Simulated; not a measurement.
Runs of the program on TiGeSb. The structure is tetragonal, space group P4/nmm (No. 129). Conventional cell: a = 3.702 Å, b = 3.702 Å, c = 8.214 Å, α = 90.00°, β = 90.00°, γ = 90.00°. Around Sb (site symmetry 4mm) lie 5 Ti at 2.85 to 3.01 Å and 4 Sb at 3.23 Å. Ge (site symmetry -4m2) is surrounded by 4 Ge at 2.62 Å and 4 Ti at 2.76 Å. Ti (site symmetry 4mm) is surrounded by 4 Ge at 2.76 Å and 5 Sb at 2.85 to 3.01 Å.

```csv
level,U,hubbard projectors,double counting,gap on the mesh (eV),pressure (GPa),largest force (eV/Å)
r2SCAN+U,Ti d U = 2 eV,ortho-atomic (the default),fll (the default),none,1.7,0.12
r2SCAN+U,Ti d U = 3 eV,ortho-atomic (the default),fll (the default),none,2.5,(b)
r2SCAN+U,Ti d U = 4 eV,ortho-atomic (the default),fll (the default),none,3.3,0.22
r2SCAN+U,Ti d U = 5 eV,ortho-atomic (the default),fll (the default),none,(a),0.32
r2SCAN+U,Ti d U = 1 eV,ortho-atomic (the default),fll (the default),none,1.0,0.12
r2SCAN,-,-,-,none,(c),0.13
r2SCAN+U,Ti d U = 6 eV,ortho-atomic (the default),fll (the default),none,8.5,0.61
```

Alike in all rows: task band structure; potentials or basis built-in PAW; no spin polarisation; cell as given; k mesh 7 × 7 × 4; cutoff (eV) 500; smearing fermi-dirac 0.05 eV.

Problem. Estimate the missing entries.

Solution. (a) 4.3; (b) 0.16; (c) 0.3.

Caveats: spin-orbit coupling is left out, which moves the levels of the heavy elements; the PAW data sets come from PBE, with cores solved anew for the run's functional, which leaves a small shift of forces and pressure; U without spin polarisation on a metal has little footing (some runs); the U is typed as a test and isn't derived for this compound (some runs).

A k mesh can miss the band edges, and the runs leave out spin-orbit coupling on Ge, Sb.

A gap of «none» marks a metal or a gap under the smearing width.

Wall time of the runs with 6 atoms in the input: r2SCAN+U band structure (6 runs), 36 s to 2.7 min each; r2SCAN band structure, 46 s. They ran on 2 threads of Arm Neoverse V1. Launch command: `dft run input.yaml --threads 2 --pin off --max-ram 5632MiB --backend cpu --events-out ev --progress --plain --runs-dir out`. The times give a sense of scale, and aren't a controlled comparison. The hosts were shared with other jobs. The program was a development build.
